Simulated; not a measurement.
Symmetry broken, then relaxed in ZnGeO$_{3}$

Theory: DFT PBE, scalar-relativistic, plane waves, PAW. Cutoff 420 eV, Γ-centred 6×6×6 k-points, Gaussian smearing of 0.05 eV. No spin polarisation. Energies are free energies at this smearing, counted from the undisturbed cell; pressure is positive in compression.

Zero of the scan (relaxed at this level; it needn't be the usual structure):

```
CELL_PARAMETERS angstrom
2.54488 1.46929 4.42575
-2.54488 1.46929 4.42575
0.00000 -2.93857 4.42575
ATOMIC_POSITIONS crystal
Zn 0.27821 0.27821 0.27821
Zn 0.77821 0.77821 0.77821
Ge 0.50124 0.50124 0.50124
Ge 0.00124 0.00124 0.00124
O 0.72636 0.12553 0.36607
O 0.12553 0.36607 0.72636
O 0.36607 0.72636 0.12553
O 0.86607 0.62553 0.22636
O 0.62553 0.22636 0.86607
O 0.22636 0.86607 0.62553
```

The atoms are displaced (Å, in the unstrained cell):

| atom | ux | uy | uz |
| --- | --- | --- | --- |
| Zn1 | 0.409 | 0.484 | 0.486 |
| Zn2 | 0.570 | 0.005 | -0.074 |
| Ge3 | 0.194 | -0.442 | 0.286 |
| Ge4 | -0.246 | -0.418 | -0.555 |
| O5 | -0.073 | 0.159 | 0.427 |
| O6 | -0.091 | -0.126 | -0.321 |
| O7 | 0.335 | 0.442 | -0.295 |
| O8 | -0.479 | 0.020 | -0.205 |
| O9 | -0.090 | -0.170 | 0.247 |
| O10 | -0.527 | 0.047 | 0.003 |

Cell and atoms are then relaxed.

Problem. Does the relaxation return to the undisturbed structure?

Solution. Yes (up to a choice of domain or origin): same space group and volume, and an energy 0.0 meV/atom from it. The disturbance itself cost 2721.0 meV/atom. The final space group reads R3c (tolerance 0.05 Å) and the volume changes by -0.02 %.

Final structure:

```yaml
crystal:
  lattice:
    - [2.54460, 1.46908, 4.42514]
    - [-2.54498, 1.46902, 4.42538]
    - [-0.00024, -2.93861, 4.42543]
  atoms:
    - { symbol: Zn, position: [0.27821, 0.27821, 0.27820] }
    - { symbol: Zn, position: [0.77822, 0.77821, 0.77821] }
    - { symbol: Ge, position: [0.50124, 0.50127, 0.50127] }
    - { symbol: Ge, position: [0.00126, 0.00126, 0.00127] }
    - { symbol: O, position: [0.72636, 0.12553, 0.36604] }
    - { symbol: O, position: [0.12552, 0.36606, 0.72634] }
    - { symbol: O, position: [0.36606, 0.72635, 0.12552] }
    - { symbol: O, position: [0.86604, 0.62552, 0.22637] }
    - { symbol: O, position: [0.62552, 0.22634, 0.86606] }
    - { symbol: O, position: [0.22636, 0.86605, 0.62552] }
```

The relaxation, step by step (energy from the first step; small jumps at an unchanged geometry come where the plane waves are selected anew for the new cell):

| step | ΔE (meV/atom) | largest force component (eV/Å) | pressure (GPa) |
| --- | --- | --- | --- |
| 1 | 0.0 | 30.675 | 102.76 |
| 2 | -1568.5 | 11.823 | 34.50 |
| 3 | -2212.6 | 5.668 | 10.48 |
| 4 | -2508.0 | 2.783 | 3.62 |
| 5 | -2616.8 | 1.739 | 2.21 |
| 6 | -2688.7 | 0.774 | 1.12 |
| 7 | -2720.6 | 0.101 | 0.00 |
| 8 | -2721.0 | 0.009 | 0.03 |
| 9 | -2721.0 | 0.001 | 0.02 |
| 10 | -2721.0 | 0.001 | 0.02 |

Cost: 3 runs of about 19 core-minutes in all, on Arm Neoverse V1 (shared hosts).